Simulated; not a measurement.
A run of the program is set up as follows.

The input input.yaml:

```yaml
crystal:
  lattice:
    - [3.697, 0.0, 0.0]
    - [0.0, 3.697, 0.0]
    - [0.0, 0.0, 3.659]
  atoms:
    - { symbol: Pd, position: [-0.008928, 0.010984, 0.004227] }
    - { symbol: Cu, position: [0.488806, 0.489425, -0.003862] }
    - { symbol: Cu, position: [0.503295, -0.008996, 0.502296] }
    - { symbol: Cu, position: [-0.001624, 0.485121, 0.493625] }
hamiltonian:
  xc: pbe
  pseudopotentials: { kind: paw }
kpoints:
  mp_grid: { grid: [7, 7, 7] }
scf:
  occupations: { method: fermi_dirac, width: 0.05 }
output:
  forces: true
  stress: true
  eigenvalues: true
```

Potentials or basis: built-in PAW.

Run with:

```console
$ dft run input.yaml --threads 2 --pin off --max-ram 5120MiB --backend cpu --events-out ev --progress --plain --runs-dir out
```

(1) Estimate the largest force.

(2) Estimate the band gap on the k mesh.

(3) Estimate the pressure.

Results:

(1) 0.996 eV/Å.

(2) none (metal or under the smearing width).

(3) 5.4 GPa.

The PBE single point behind this (4 atoms in its input) took 18 s on 2 threads of Intel Xeon at 2.7 GHz, with a peak memory of 0.55 GiB. The host was shared, so the time is rough. The program was a development build.
